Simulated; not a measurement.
Sr3AlO4F: field gradients at two levels of theory

Cell: a Materials Project structure (computed, not necessarily an observed phase).

Space group I4/mcm (No. 140); a = 6.8358, c = 11.2626 Å.

| site | Wyckoff | site symmetry | x | y | z |
| --- | --- | --- | --- | --- | --- |
| Sr1 | 8h | m.2m | 0.8313 | 0.3313 | 0.5000 |
| Sr5 | 4a | 422 | 0.0000 | 0.0000 | 0.2500 |
| Al | 4b | -42m | 0.0000 | 0.5000 | 0.2500 |
| O | 16l | ..m | 0.8578 | 0.3578 | 0.1481 |
| F | 4c | 4/m.. | 0.0000 | 0.0000 | 0.5000 |

One atom of each set is listed; the run and its k-mesh use a cell of 18 atoms with edges of 7.42, 7.42, 7.42 Å.

First run. Level of theory: DFT, PBE, plane waves and PAW, scalar-relativistic, 420 eV cutoff, Γ-centred 4×4×4 k-points, Fermi–Dirac smearing 0.02 eV.

```tsv
site	V_zz (10²¹ V/m²)	η
Sr1	3.06	0.01
Sr5	4.78	0.00
Al	-1.54	0.00
O	-2.07	0.02
F	0.68	0.00
```

Second run. The same atoms and settings, except that spin–orbit coupling is included (fully relativistic PAW files).

**Question.** Given the first result, estimate the second.

**Answer.** 

| site | V_zz | η | change of V_zz |
| --- | --- | --- | --- |
| Sr1 | 3.07 | 0.01 | +0.01 |
| Sr5 | 4.79 | 0.00 | +0.01 |
| Al | -1.54 | 0.00 | 0.00 |
| O | -2.07 | 0.02 | 0.00 |
| F | 0.68 | 0.00 | 0.00 |

No V_zz moves by more than 0.01.

Cost: of two timed runs behind this (inputs of 18 atoms), the shorter needed 34 s of wall time and the longer 5.4 min, on one thread of Arm Neoverse V1. Launch command: `dft run input.yaml --threads 1 --pin off --max-ram 2560MiB --backend cpu --events-out ev --progress --plain --runs-dir out`. The hosts were shared, and the program was a development build.
